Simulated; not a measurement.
## Hf2N2O: how the energy converges with the cutoff

Hf2N2O, P1, a = 5.514 Å, b = 5.391 Å, c = 5.864 Å, α, β, γ = 118.0°, 117.9°, 60.8°. The program: PBE, PAW, cutoff varied, Γ-centred 6×6×6 mesh on 10 atoms, Gaussian smearing 0.02 eV; no spin polarisation. Single points at one geometry with displaced atoms, the cutoff alone changed; ΔE is the energy at zero smearing over the run at 600 eV. The runs up to 350 eV lie under the cutoff recommended for these PAW datasets.

| cutoff (eV) | ΔE (meV/atom) |
| --- | --- |
| 200 | 4810.09 |
| 250 | 1154.11 |
| 300 | 239.35 |
| 350 | 48.13 |
| 420 | ? |

**Question.** Assume ΔE falls exponentially with the cutoff, fit y = ln ΔE against x, the cutoff in eV, to the other rows, and predict the missing value.

**Answer.** y = 8.478, 7.051, 5.478, 3.874. Means x = 275.0, y = 6.2202; Σ(Δx)² = 12500, ΣΔxΔy = -384.6; the slope is their ratio. y = 14.68 − 0.03077 x, a factor of ten per 75 eV. At 420 eV this gives ΔE = 5.79 meV/atom. The run gave 3.93, a ratio of 1.47. Between neighbouring rows the decay runs from a factor of ten per 64 eV to one per 81 eV, so one exponential is only a rough guide.

Cost: 6 runs of about 9.5 core-minutes in all, on Intel Xeon Processor @ 2.70GHz (shared hosts).